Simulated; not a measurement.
# PbS (Pm-3m): settings compared, part 2 of 2

### 4 Band structure, LDA

input.yaml

```yaml
crystal:
  lattice:
    - [3.653659, 0.0, 0.0]
    - [0.0, 3.653659, 0.0]
    - [0.0, 0.0, 3.653659]
  atoms:
    - { symbol: Pb, position: [0.0, 0.0, 0.0] }
    - { symbol: S, position: [0.5, 0.5, 0.5] }
hamiltonian:
  xc: lda
  pseudopotentials: { kind: paw }
kpoints:
  mp_grid: { grid: [7, 7, 7] }
  band_path:
    path:
      - [[0.0, 0.0, 0.0], [0.0, 0.5, 0.0], [0.5, 0.5, 0.0], [0.0, 0.0, 0.0], [0.5, 0.5, 0.5], [0.0, 0.5, 0.0]]
      - [[0.5, 0.5, 0.0], [0.5, 0.5, 0.5]]
    npoints: 14
scf:
  occupations: { method: fermi_dirac, width: 0.05 }
  n_extra_bands: 6
output:
  forces: true
  stress: true
  eigenvalues: true
  fatbands: true
```

Potentials or basis: built-in PAW.

The run is started by

```
$ dft run input.yaml --threads 2 --pin off --max-ram 5632MiB --backend cpu --events-out ev --progress --plain --runs-dir out
```

The log of the run:

```text
Warning: RAYON_NUM_THREADS=2 ignored (pool sized by the plan → 2); use --threads N
scf.n_extra_bands = 6 over 10 filled bands (N_el = 20.0): the run solves 16 bands
Engine: dft, x86_64-unknown-linux-gnu
Pseudopotentials: kind: paw
Pseudopotential: Pb, paw, valence charge 14, recommended cutoff 420 eV (normal), Pb.paw
Pseudopotential: S, paw, valence charge 6, recommended cutoff 420 eV (normal), S.paw
Functional definition: SPW92
  exchange = slater_x
  correlation = pw_c
Crystal: 2 atoms, lattice volume = 48.774 Å³
Basis set: ecut = 420 eV, 949 PW (Γ)
Bands: 16, of which v1, the nominal top of the filled ones, is band 10 counted from 1 (9 counted from 0)
Symmetry: 48 space group operations
Space group: Pm-3m (ITA 221), of the structure as read, at distance tolerance 3.7e-5 Å
k-points: 20 of 343
Non-local potential: Pb, projectors of the file, l = 0: 2, l = 1: 2, l = 2: 2, l = 3: 2
Non-local potential: S, projectors of the file, l = 0: 2, l = 1: 2, l = 2: 2
PAW form: soft (Blöchl's): semilocal exchange-correlation on the pseudo side does not see the compensation charge
PAW frozen core: Pb, regenerated for the run's functional, and the local potential with it (the file was generated under x = pbe(κ = 0.804, μ = 0.2195149727645171), c = pbe(β = 0.06672455060314922))
PAW frozen core: S, regenerated for the run's functional, and the local potential with it (the file was generated under x = pbe(κ = 0.804, μ = 0.2195149727645171), c = pbe(β = 0.06672455060314922))
PAW one-centre angular grid: Pb, 590 points (default); XC on 64 Gauss nodes
PAW one-centre angular grid: S, 110 points (default); XC on 64 Gauss nodes
Initial density: superposition of atomic densities (neutral atoms: chi_scale 0, normalization atom), corrected by the library's trained network
Initial wavefunctions: pseudopotential atomic-orbital guess
Functional: x = slater, c = lda
SCF iter   1: F=—  HF=-12472.462688 eV  |F-HF|=—  |Δ(HF+E_count)|=         —  Δρ=7.28e-3  dr2=4.43e-2  ethr=1.77e-3  ⟨swp⟩=7.1  Hψ=1916  notcnv=0  defer=1
[... 13 lines left out ...]
Internal energy: -12472.440623 eV  (E = F + TS)
E sigma→0 (E₀):  -12472.445610 eV
Entropy (-TS):   -0.009974 eV (-4.987 meV/atom)
Fermi energy:    8.509210 eV
--- Per-component energies (eV) ---
  E_band       = -45.189190
  E_kinetic    = 392.589774
  E_local      = -1141.411529  (includes V_loc(G=0)·N_el)
  E_nonlocal   = 383.604514
  E_hartree    = 439.469807
  E_xc         = -315.142311
  E_vxc        = -220.792255  (∫ρ·V_xc dr)
  E_paw        = -10669.000312  (= ΣΔE_a)
  E_vpaw       = -338.119666  (= ΣTr[D̂ρ^β])
  E_aug_tail   = 0.000045  (compensation charges beyond the density's cutoff)
  E_ewald      = -1562.626095
  E_core_change = 0.075484  (= ΣΔE_core)
  E_smearing   = -0.009974  (= −TS)
  E_closure    = 0.000000  (closes the sum)
  Σ components = -12472.450597   (vs F -12472.450597, Δ=0.00e0)
--- Forces (eV/Å), atoms counted from 1 ---
  atom   1  Pb     0.00000000     0.00000000     0.00000000
  atom   2  S      0.00000000    -0.00000000    -0.00000000
  max |Σ_I F_I| component: 7.89e-31 eV/Å
--- Stress (GPa, compression-positive) ---
       -5.300375      -0.000000       0.000000
        0.000000      -5.300375       0.000000
        0.000000       0.000000      -5.300375
  P = ⅓ Tr σ = -5.3004 GPa (-53.004 kbar)
--- Band table (eV; the first three rows and the last of 20) ---
  k-point 0: bands = ["-8.1777", "-8.1777", "-7.9670", "-7.9670", "-7.9670", "-4.5196", "1.8038", "7.0101", "7.0101", "7.0101", "14.0214", "14.0214", "15.0042", "15.0042", "15.0042", "21.1896"]
  k-point 1: bands = ["-8.1758", "-8.1474", "-7.9783", "-7.9783", "-7.9659", "-4.3450", "1.4517", "6.9748", "7.1788", "7.1788", "13.1846", "14.1716", "14.5223", "14.5223", "15.6741", "21.0176"]
  k-point 2: bands = ["-8.1714", "-8.0798", "-8.0035", "-8.0035", "-7.9635", "-3.8629", "0.5587", "7.2121", "7.6184", "7.6184", "11.2287", "13.4539", "13.4539", "14.5962", "17.9665", "19.3109"]
  k-point 19: bands = ["-8.0948", "-8.0889", "-8.0889", "-7.9214", "-7.9214", "-2.2287", "2.2118", "5.8028", "6.0692", "6.0692", "8.4884", "8.4884", "9.3573", "20.9921", "21.3673", "21.3673"]
```

bands.tsv:

```text
# k_distance	band_0	band_1	band_2	band_3	band_4	band_5	band_6	band_7	band_8	band_9	band_10	band_11	band_12	band_13	band_14	band_15
# fermi_ev = 8.509210
# lock_threshold_ev = 1e-12
[... 96 lines left out ...]
6.316611	-16.611176	-16.596807	-16.596807	-16.436784	-16.417093	-10.722371	-6.193313	-2.745285	-2.745285	-2.088699	0.043117	0.181173	0.181173	12.418713	13.230896	13.230896
6.378029	-16.608078	-16.601559	-16.601559	-16.425834	-16.416902	-10.707505	-6.085432	-2.517635	-2.517635	-2.189526	-0.240447	-0.149351	-0.149351	13.017299	13.464288	13.464288
6.439447	-16.606152	-16.604504	-16.604504	-16.419042	-16.416778	-10.698185	-6.014150	-2.341478	-2.341478	-2.251103	-0.417652	-0.387616	-0.387616	13.482190	13.616926	13.616926
6.500864	-16.605500	-16.605500	-16.605500	-16.416736	-16.416736	-10.695009	-5.989148	-2.271808	-2.271808	-2.271808	-0.478048	-0.478048	-0.478048	13.670474	13.670474	13.670474
```

It took 0.95 s on 2 threads of Intel Xeon 6975P-C (Granite Rapids), shared host; peak memory 0.36 GiB.

Results:

- Free energy: -12472.4506 eV
- Pressure: -5.3 GPa
- Band gap on the k mesh: none (metal or under the smearing width)

Levels at the corners of the path, in eV from the Fermi level:
```csv
point,band 7,band 8,band 9,band 10,band 11,band 12,band 13,band 14
Γ,-6.71,-1.50,-1.50,-1.50,5.51,5.51,6.49,6.49
X,-9.00,-0.36,-0.36,-0.04,0.30,3.92,3.92,6.72
M,-7.27,-4.37,-4.37,-0.17,4.20,4.20,5.88,7.20
Γ,-6.71,-1.50,-1.50,-1.50,5.51,5.51,6.49,6.49
R,-5.99,-2.27,-2.27,-2.27,-0.48,-0.48,-0.48,13.67
X,-9.00,-0.36,-0.36,-0.04,0.30,3.92,3.92,6.72
M,-7.27,-4.37,-4.37,-0.17,4.20,4.20,5.88,7.20
R,-5.99,-2.27,-2.27,-2.27,-0.48,-0.48,-0.48,13.67
```

Caveat: spin-orbit coupling is left out, which moves the levels of the heavy elements; the PAW data sets come from PBE, with cores solved anew for the run's functional, which leaves a small shift of forces and pressure.

### 5 The runs side by side

| level | spin | k mesh | gap on the mesh (eV) | pressure (GPa) |
| --- | --- | --- | --- | --- |
| PBE | off | 7 × 7 × 7 | - | 0.0 |
| PBE | SOC, no magnetisation | 5 × 5 × 5 | none | -0.8 |
| LDA | off | 7 × 7 × 7 | none | -5.3 |

Alike in all rows: task band structure; potentials or basis built-in PAW; cell as given; cutoff (eV) 420; smearing fermi-dirac 0.05 eV.

The pressure there spans -5.3 GPa (LDA) to 0.0 GPa (PBE); a positive pressure means that this level wants a larger cell, a negative one a smaller.

Caveats: spin-orbit coupling is left out, which moves the levels of the heavy elements (some runs); the PAW data sets come from PBE, with cores solved anew for the run's functional, which leaves a small shift of forces and pressure (some runs).

Total energies depend on the potentials used, so only differences within one code and one set of settings carry meaning.
